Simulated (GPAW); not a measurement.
The system is GaAs.

```
As Ga
1.0
     3.99359    0.00000    0.00000
    -1.99680    3.45855    0.00000
     0.00000    0.00000    6.58611
As Ga
2 2
Cartesian
  1.9968 1.1529 5.7564
  0.0000 2.3057 2.4633
  1.9968 1.1529 3.2929
  0.0000 2.3057 6.5860
```

Measurements of this composition are mostly on another form, of space group No. 216.

Base run:

```yaml
Program: GPAW 26.7.0
Functional: PBEsol
Potentials_or_basis: PAW data sets generated in the run's folder for this functional
Cutoff: 600 eV
Basis: pw
k_mesh: 6 × 6 × 3
Occupations: fermi-dirac, width 0.05 eV
Spin: spin-orbit coupling, no magnetisation
```

Its results: band gap on the k mesh 0.34 eV, direct; pressure 0.8 GPa; largest force 0.017 eV/Å.

Problem. The run is repeated on the same cell with these changes: functional from PBEsol to PBE; potentials or basis from PAW data sets generated in the run's folder for this functional to GPAW PAW data sets (gpaw-data 1.2.1). What comes out?

Solution. Band gap on the k mesh 0.42 eV, direct; pressure 3.8 GPa; largest force 0.024 eV/Å.

Caveats: spin-orbit coupling was added after a scalar SCF, so levels and gaps hold it while energy, forces, pressure and moments don't; this program's spin-orbit splittings come out too wide for heavy elements.

Wall times with 4 atoms in the input: PBE band structure, 21 s; PBEsol band structure, 23 s. They ran on one thread of AMD EPYC 9R45 (Zen 5). This isn't a like-for-like benchmark. The hosts were shared, so the times are rough.
